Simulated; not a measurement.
# Pt2W: properties at the relaxed cell, part 2 of 2

The task, for Pt2W: see whether it has a gap, which orbitals make up the states near it and how charge is shared and compare with the cell as listed.

DFT PBE, scalar-relativistic, plane waves, PAW. The steps go on from the part before.

### Step 4. Atoms relaxed in the listed cell

input.yaml

```yaml
crystal:
  lattice:
    - [-1.38636625, 1.98220299, 4.153262805]
    - [1.38636625, -1.98220299, 4.153262805]
    - [1.38636625, 1.98220299, -4.153262805]
  atoms:
    - { symbol: Pt, position: [0.6632247, 0.6632247, 0.0] }
    - { symbol: Pt, position: [0.3367753, 0.3367753, 0.0] }
    - { symbol: W, position: [0.0, 0.0, 0.0] }
basis:
  ecutwfc: 420
kpoints:
  mp_grid: { grid: [18, 18, 18] }
hamiltonian:
  xc: pbe
scf:
  occupations: { method: gaussian, width: 0.1 }
output:
  forces: true
  stress: true
  eigenvalues: true
relax:
  adjacent_minimum: "off"
  f_tol: 0.01
  max_steps: 40
```

Command:

```bash
$ dft run input.yaml --threads 1 --pin off --max-ram 2560MiB --backend cpu --events-out ev --progress --plain --runs-dir out
```

The program printed:

```text
Warning: output.stress: scf.convergence.dr2_threshold = 1e-7 eV (the SCF's general default) is looser than the 3e-10 eV advised for a printed stress (1e-10 eV for each atom of the cell: 3). What an SCF threshold leaves in a stress goes as its square root, and in the free energy as the threshold itself, and one threshold admits the most on a small cell: of the crystals measured, under no hybrid functional and no lock of the moments, on runs that ended without the residual-converged pass, on stresses that held no estimate of that error, the worst erred by over 100 MPa in a component at 1e-7 eV an atom and by under 5 at 1e-10. Every solve of this run answers to scf.convergence.dr2_threshold, and the tensor of one is reported: a single SCF on the reported geometry and on this run's grids (its basis.xc_grid and basis.ecutrho_ratio typed), with scf.convergence.dr2_threshold at 3e-10 eV or tighter, prints it and tightens no other solve. Else set scf.convergence.dr2_threshold to 3e-10 eV or tighter. The threshold is an SCF's pass mark: one that does not reach it within its budget of iterations ends unconverged, or closes short of it on a stop that the run arms, and scf.convergence.dr2_threshold's page says what that costs each kind of run
Warning: RAYON_NUM_THREADS=1 ignored (pool sized by the plan → 1); use --threads N
basis.fft_grid_basis auto: the FFT boxes are laid along the combinations [[1, 0, 1], [0, 1, 1], [0, 0, 1]] of the cell's own vectors, 3.964, 2.773 and 4.806 Å long. The dense box has 27×20×36 points. Along the cell's own vectors, as sized, it would have 36×36×36, 2.40 times as many. Of the 8 symmetry operations that the crystal satisfies within crystal.symmetry.tolerance (time reversal apart; of a slab, those that keep its plane) the dense box along the cell's own vectors carries 8, and the one as laid loses 6 of those. basis.fft_grid_basis: typed keeps the cell's own vectors: state it where this run's energies or levels are differenced outside the engine with another run's, or held beside a run that keeps those vectors.
Engine: dft, aarch64-unknown-linux-gnu
Pseudopotentials: kind: paw
Pseudopotential: Pt, paw, valence charge 18, recommended cutoff 420 eV (normal), Pt.paw
Pseudopotential: W, paw, valence charge 14, recommended cutoff 420 eV (normal), W.paw
Functional definition: PBE
  parameter kappa = 0.804
  parameter beta = 0.06672455060314922
  exchange = pbe_x(kappa = kappa, mu = beta*pi^2/3)
  correlation = pbe_c(beta = beta)
Crystal: 3 atoms, lattice volume = 45.654 Å³
Basis set: ecut = 420 eV, 883 PW (Γ), FFT grids on a1+a3, a2+a3, a3, exchange–correlation on 54×40×72 points (8 copies of the dense FFT grid, shifted against one another)
Bands: 30, of which v1, the nominal top of the filled ones, is band 25 counted from 1 (24 counted from 0)
Symmetry: 8 space group operations
Space group: Immm (ITA 71), of the structure as read, at distance tolerance 3.6e-5 Å
k-points: 865 of 5832
Non-local potential: Pt, projectors of the file, l = 0: 3, l = 1: 2, l = 2: 2, l = 3: 1
Non-local potential: W, projectors of the file, l = 0: 3, l = 1: 2, l = 2: 2, l = 3: 1
PAW form: soft (Blöchl's): semilocal exchange-correlation on the pseudo side does not see the compensation charge
PAW one-centre angular grid: Pt, 590 points (default); XC on 64 Gauss nodes
PAW one-centre angular grid: W, 590 points (default); XC on 64 Gauss nodes
Initial density: superposition of atomic densities (neutral atoms: chi_scale 0, normalization atom), corrected by the library's trained network
Initial wavefunctions: pseudopotential atomic-orbital guess
Functional: x = pbe(κ = 0.804, μ = 0.2195149727645171), c = pbe(β = 0.06672455060314922)
SCF iter   1: F=—  HF=-35431.878817 eV  |F-HF|=—  |Δ(HF+E_count)|=         —  Δρ=5.64e-3  dr2=8.85e-3  ethr=1.77e-3  ⟨swp⟩=5.0  Hψ=91046  notcnv=0
preconditioner: auto → Kerker (q_TF=auto, 2.770 Å⁻¹)  [metal: Δε(μ)=0.001 eV  Ē_g=6.671 eV  σ=0.100 eV  W_gap=0.01  n_scr=18 (ndim 8)  ℏωp=28.0 eV  f_vac=0.000  D(μ)=1.62/eV (n_scr^D=10)]
SCF iter   2: F=—  HF=-35431.881645 eV  |F-HF|=—  |Δ(HF+E_count)|=   2.83e-3  Δρ=3.07e-3  dr2=2.41e-3  ethr=1.77e-5  ⟨swp⟩=2.0  Hψ=41449  notcnv=0
SCF iter   3: F=—  HF=-35431.882064 eV  |F-HF|=—  |Δ(HF+E_count)|=   4.20e-4  Δρ=3.94e-4  dr2=4.54e-5  ethr=4.82e-6  ⟨swp⟩=2.2  Hψ=36485  notcnv=0
iter 4 did not close the SCF: its close was put off for the readings that it lacked (scf_convergence_deferred on its scf_iter line)
SCF iter   4: F=-35431.882069 eV  HF=-35431.882069 eV  |F-HF|=1.68e-7  |Δ(HF+E_count)|=   4.98e-6  Δρ=8.25e-5  dr2=2.32e-6  ethr=9.07e-8  ⟨swp⟩=1.8  Hψ=34109  notcnv=0
iter 5 did not close the SCF: its close was put off for the readings that it lacked (scf_convergence_deferred on its scf_iter line)
SCF iter   5: F=-35431.882069 eV  HF=-35431.882069 eV  |F-HF|=3.91e-8  |Δ(HF+E_count)|=   2.03e-8  Δρ=1.89e-5  dr2=1.31e-7  ethr=4.64e-9  ⟨swp⟩=1.4  Hψ=31330  notcnv=0
SCF iter   6: F=-35431.882069 eV  HF=-35431.882069 eV  |F-HF|=2.77e-9  |Δ(HF+E_count)|=   6.08e-9  Δρ=4.31e-6  dr2=7.36e-9  ethr=2.63e-10  ⟨swp⟩=3.4  Hψ=82455  notcnv=0
SCF 1 converged in 6 iterations: F = -35431.882069 eV  dr2 = 7.36e-9
relax step   1: F+E_penalty+E_count = -35431.88206936 eV  Δ(F+E_penalty+E_count) = +0.000e0 eV  max|allowed force component| = 2.549e-3 eV/Å  Δτ_max = 0.0000 Å  (6 SCF iters, dr2 threshold 2.50e-6 eV, accepted)
Initial density: handed on by an earlier stage of this run
Initial wavefunctions: those handed on with the density
iter 1 solved again at ethr=1.48e-11 eV; its pass at ethr=3.10e-3 eV (dr2=7.42e-9 eV) is discarded
SCF iter   1: F=—  HF=-35431.882075 eV  |F-HF|=—  |Δ(HF+E_count)|=         —  Δρ=4.31e-6  dr2=7.42e-9  ethr=1.48e-11  ⟨swp⟩=1.0  Hψ=72697  notcnv=0
preconditioner: auto → Kerker (q_TF=auto, 2.770 Å⁻¹)  [metal: Δε(μ)=0.002 eV  Ē_g=6.681 eV  σ=0.100 eV  W_gap=0.01  n_scr=18 (ndim 8)  ℏωp=28.0 eV  f_vac=0.000  D(μ)=1.62/eV (n_scr^D=10)]
iter 2 did not close the SCF: its close was put off for the readings that it lacked (scf_convergence_deferred on its scf_iter line)
SCF iter   2: F=-35431.882069 eV  HF=-35431.882069 eV  |F-HF|=9.68e-10  |Δ(HF+E_count)|=   5.31e-6  Δρ=2.65e-6  dr2=2.83e-9  ethr=1.48e-11  ⟨swp⟩=1.0  Hψ=25497  notcnv=0
iter 3 did not close the SCF: its close was put off for the readings that it lacked (scf_convergence_deferred on its scf_iter line)
SCF iter   3: F=-35431.882069 eV  HF=-35431.882069 eV  |F-HF|=1.46e-11  |Δ(HF+E_count)|=  5.82e-11  Δρ=4.44e-7  dr2=8.54e-11  ethr=5.66e-12  ⟨swp⟩=1.0  Hψ=25507  notcnv=0
iter 4 did not close the SCF: its close was put off for the readings that it lacked (scf_convergence_deferred on its scf_iter line)
SCF iter   4: F=-35431.882069 eV  HF=-35431.882069 eV  |F-HF|=1.46e-11  |Δ(HF+E_count)|=  7.28e-12  Δρ=6.63e-8  dr2=1.24e-12  ethr=1.00e-12  ⟨swp⟩=1.0  Hψ=25497  notcnv=0
iter 5 did not close the SCF: its close was put off for the readings that it lacked (scf_convergence_deferred on its scf_iter line)
SCF iter   5: F=-35431.882069 eV  HF=-35431.882069 eV  |F-HF|=0.00e0  |Δ(HF+E_count)|=  7.28e-12  Δρ=1.74e-8  dr2=9.71e-14  ethr=1.00e-12  ⟨swp⟩=1.0  Hψ=25497  notcnv=0
SCF iter   6: F=-35431.882069 eV  HF=-35431.882069 eV  |F-HF|=1.46e-11  |Δ(HF+E_count)|=  7.28e-12  Δρ=3.06e-9  dr2=3.28e-15  ethr=1.00e-12  ⟨swp⟩=1.0  Hψ=54907  notcnv=0
SCF 2 converged in 6 iterations: F = -35431.882069 eV  dr2 = 3.28e-15
relax step   2: F+E_penalty+E_count = -35431.88206936 eV  Δ(F+E_penalty+E_count) = -2.714e-9 eV  max|allowed force component| = 2.562e-3 eV/Å  Δτ_max = 0.0000 Å  (6 SCF iters, accepted)
SCF converged after 6 iterations
Free energy (F): -35431.882069 eV
Harris-Foulkes:  -35431.882069 eV  (|F-HF|=1.46e-11)
Internal energy: -35431.873953 eV  (E = F + TS)
E sigma→0 (E₀):  -35431.878011 eV
Entropy (-TS):   -0.008117 eV (-2.706 meV/atom)
Fermi energy:    23.743825 eV
--- Per-component energies (eV) ---
  E_band       = -336.559048
  E_kinetic    = 1726.527354
  E_local      = -3601.111180  (includes V_loc(G=0)·N_el)
  E_nonlocal   = 396.967528
  E_hartree    = 1344.834723
  E_xc         = -792.376412
  E_vxc        = -847.051417  (∫ρ·V_xc dr)
  E_paw        = -27469.752813  (= ΣΔE_a)
  E_vpaw       = -701.561120  (= ΣTr[D̂ρ^β])
  E_aug_tail   = 0.000343  (compensation charges beyond the density's cutoff)
  E_ewald      = -7036.963495
  E_smearing   = -0.008117  (= −TS)
  E_closure    = 0.000000  (closes the sum)
  Σ components = -35431.882069   (vs F -35431.882069, Δ=0.00e0)
--- Forces (eV/Å), atoms counted from 1 ---
  atom   1  Pt     0.00000000     0.00000000    -0.00256222
  atom   2  Pt     0.00000000     0.00000000     0.00256222
  atom   3  W      0.00000000     0.00000000    -0.00000000
  max |Σ_I F_I| component: 3.16e-30 eV/Å
--- Stress (GPa, compression-positive) ---
        5.287609       0.000000       0.000000
        0.000000       4.813085       0.000000
        0.000000       0.000000       4.891852
  P = ⅓ Tr σ = 4.9975 GPa (49.975 kbar)
--- Band table (eV; the first three rows and the last of 865) ---
  k-point 0: bands = ["-75.2923", "-75.2668", "-50.8512", "-29.6668", "-29.6078", "-29.4378", "-29.4281", "-29.3560", "-29.2970", "-15.1510", "-15.0963", "-14.5663", "13.2313", "17.4437", "18.0133", "18.5411", "18.8292", "19.4349", "19.5713", "19.9471", "20.6148", "21.2264", "21.5371", "21.6178", "22.4292", "22.9343", "25.2162", "26.3059", "27.6924", "29.8556"]
  k-point 1: bands = ["-75.2917", "-75.2668", "-50.8497", "-29.6661", "-29.6056", "-29.4389", "-29.4290", "-29.3609", "-29.3054", "-15.1482", "-15.0946", "-14.5910", "13.3618", "17.5233", "18.0827", "18.5286", "18.7605", "19.4262", "19.4737", "19.9353", "20.6653", "21.2297", "21.2605", "21.5414", "22.8015", "22.9627", "25.0855", "26.2913", "27.9893", "29.9856"]
  k-point 2: bands = ["-75.2900", "-75.2666", "-50.8453", "-29.6640", "-29.5990", "-29.4427", "-29.4334", "-29.3731", "-29.3295", "-15.1404", "-15.0895", "-14.6614", "13.7398", "17.7494", "18.2548", "18.4714", "18.5422", "19.3471", "19.3793", "19.8397", "20.7597", "20.7736", "21.4208", "21.5421", "23.0419", "23.2525", "24.8155", "26.1895", "28.7630", "30.3878"]
  k-point 864: bands = ["-75.2846", "-75.2746", "-50.8514", "-29.6264", "-29.5864", "-29.5065", "-29.4192", "-29.3700", "-29.2829", "-15.1611", "-15.0936", "-14.5654", "15.8009", "15.9776", "16.3949", "16.9393", "18.4490", "19.6523", "19.7163", "20.5330", "20.6305", "21.5075", "21.7071", "21.8842", "22.7400", "25.2776", "25.5544", "25.5890", "26.0941", "26.6260"]
--- Relaxed structure (2 steps of the walk, 2 accepted, 0 SCFs on fresh bases) ---
  F+E_penalty+E_count = -35431.88206936 eV   max|allowed force component| = 2.562e-3 eV/Å
  atoms:
    - { symbol: Pt, position: [0.6632247, 0.6632247, 0.0] }
    - { symbol: Pt, position: [0.3367753, 0.3367753, 0.0] }
    - { symbol: W, position: [0.0, 0.0, 0.0] }
```

It took 3.2 min on 1 thread of Arm Neoverse N1, shared host; peak memory 1.1 GiB.

Relaxation path:

```csv
step,E - E(step 1) (eV/cell),largest force component (eV/Å)
1,0.0000,0.0025
2,0.0000,0.0026
```

Step 1 is the start.

### Step 5. Summary of results

This closing draws on all 2 parts.

| quantity | value |
| --- | --- |
| gap | none (metal) |
| states at the Fermi level | 1.86 per eV per cell |
| Bader charges | Pt -0.55, W +1.10 e |
| listed cell | 3.9 meV/atom above the relaxed cell, 5.0 GPa, gap none (metal) |
| listed cell, atoms relaxed | 3.9 meV/atom above the relaxed cell, 5.0 GPa, gap none (metal) |

What this shows: There is no gap at this level. Of the projected weight within 0.25 eV of the Fermi level, the largest part is W 5d (53 %) and Pt 5d (41 %). Charge transfer between the atoms is strong (Bader charges up to 1.1 e). The listed cell costs 3.9 meV/atom and carries a pressure of 5.0 GPa at this level. Spin-orbit coupling is left out, which matters for the bands of Pt, W.
